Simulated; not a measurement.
Runs of the program on TlFe2S2. It takes space group I4/mmm (No. 139, tetragonal). Conventional cell: a = 3.626 Å, b = 3.626 Å, c = 14.529 Å, α = 90.00°, β = 90.00°, γ = 90.00°. Around Tl (site symmetry 4/mmm) lie 8 S at 3.34 Å and 4 Tl at 3.63 Å. Around Fe (site symmetry -4m2) lie 4 S at 2.35 Å and 4 Fe at 2.56 Å. S (site symmetry 4mm) is surrounded by 4 Fe at 2.35 Å. The cell comes from a database or a generator and needn't be the stable form of this composition.

| task | level | spin | cell | cutoff (eV) | points for each segment of the path | gap on the mesh (eV) | pressure (GPa) | moment (μB) | relaxed volume (Å³/atom) | largest force (eV/Å) |
| --- | --- | --- | --- | --- | --- | --- | --- | --- | --- | --- |
| single point | PBE | collinear, ferromagnetic start | strained by -1 % | 420 | - | none | 0.8 | 5.48 | - | (a) |
| relaxation of cell and atoms | r2SCAN+rVV10 | collinear, ferromagnetic start | relaxed | 500 | - | none | 0.0 | (b) | (c) | - |
| band structure | PBE | non-collinear, ferromagnetic start, SOC | as given | 420 | 14 | none | -0.6 | 5.60 | - | 0.13 |
| relaxation of cell and atoms | r2SCAN+D4 | collinear, ferromagnetic start | relaxed | 500 | - | none | 0.0 | 7.00 | 19.77 | - |

Alike in all rows: potentials or basis built-in PAW; k mesh 7 × 7 × 7; smearing fermi-dirac 0.05 eV.

Problem. Fill in the values left out.

Solution. (a) 0.04; (b) 6.98; (c) 19.20.

Caveats: the magnetic or orbital state may not be the lowest (some runs); the plane-wave basis is chosen anew once the cell has moved, so the energies of steps on either side of that aren't comparable (some runs); pairwise dispersion overbinds metals, which lowers pressure and volume (some runs); the PAW data sets come from PBE, with cores solved anew for the run's functional, which leaves a small shift of forces and pressure (some runs); the thresholds are loose for stress (some runs).

A k mesh can miss the band edges, and rows without SOC leave out spin-orbit coupling on Tl.

A gap of «none» marks a metal or a gap under the smearing width.

Run times: 4 timed runs behind this (inputs of 5 atoms) needed 16 s to 5.1 min of wall time each, on 2 threads of Intel Xeon at 2.7 GHz. For example: PBE single point, 16 s; PBE band structure with spin-orbit coupling, 4 min; r2SCAN+D4 cell relaxation, 5.1 min. Launch command: `dft run input.yaml --threads 2 --pin off --max-ram 5632MiB --backend cpu --events-out ev --progress --plain --runs-dir out`. Each time covers all that its run computed. The hosts were shared, and the program was a development build.
